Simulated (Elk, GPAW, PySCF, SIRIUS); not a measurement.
**Pt: equilibrium volume by level of theory**

**What was measured.** The equilibrium volume of Pt (Fm-3m) is reported as 15.09 Å³/atom (arxiv:2412.16732). The runs below try to reproduce it.

```
Pt
1.0
     0.00000    1.96090    1.96090
     1.96090    0.00000    1.96090
     1.96090    1.96090    0.00000
Pt
1
Direct
  0.00000 0.00000 0.00000
```

```csv
rung,level,program and potentials,cutoff (eV),k mesh,smearing,task,core time,chip,equilibrium volume (Å³/atom),miss,notes
GGA,RPBE,"SIRIUS, PseudoDojo 0.4.1 PBE standard (scalar relativistic)",1152,8 × 8 × 8,fermi-dirac 0.05,eos task,-,AMD EPYC 9R45 Zen 5,15.83,+4.9 %,potentials made for PBE
GGA,PBE,"SIRIUS, PseudoDojo 0.4.1 PBE standard (scalar relativistic)",1152,8 × 8 × 8,fermi-dirac 0.05,eos task,-,AMD EPYC 9R45 Zen 5,15.57,+3.2 %,-
GGA,PBEsol,"GPAW, PAW data sets generated for this functional",600,12 × 12 × 12,fermi-dirac 0.05,equation of state,-,Arm Neoverse V1,15.03,-0.4 %,-
GGA,PBEsol,"SIRIUS, PseudoDojo 0.4.1 PBEsol standard (scalar relativistic)",1152,12 × 12 × 12,fermi-dirac 0.05,equation of state,-,Intel Xeon 6975P-C Granite Rapids,15.02,-0.5 %,-
GGA,PBEsol,"Elk, all-electron APW+lo, large basis",-,12 × 12 × 12,fermi-dirac 0.05,equation of state,-,AMD EPYC 9R45 Zen 5,15.05,-0.3 %,-
GGA,PBEsol,"PySCF, DZVP-MOLOPT-SR/GTH-PBE (potentials made for PBE)",-,4 × 4 × 4,fermi-dirac 0.05,equation of state,15 min,Arm Neoverse V1,15.04,-0.3 %,coarse mesh; atomic basis; potentials made for PBE
```

Times are single runs on shared hosts, so they are rough; meshes, cutoffs and the tasks' sizes weigh on the time. All rows: no spin polarisation. Smearing widths are in eV. For a metal such meshes aren't converged. Meshes differ between rows, which moves values too. Meshes are those of the run's cell of 1 atom unless a note names another. Misses use the values as printed. Runs on faulty files, with rough fits or with known faults for this quantity aren't shown. No row holds spin-orbit coupling.

By rung: GGA 15.02 to 15.83; GGA on coarse meshes 15.04 (Å³/atom). Measured: 15.09 Å³/atom (arxiv:2412.16732). Closest, coarse meshes and atomic bases left aside, is PBEsol with Elk, all-electron APW+lo, large basis (-0.3 %), and PBE misses by +3.2 % on plain settings. The runs are for a static lattice, while measurements hold temperature and zero-point motion.
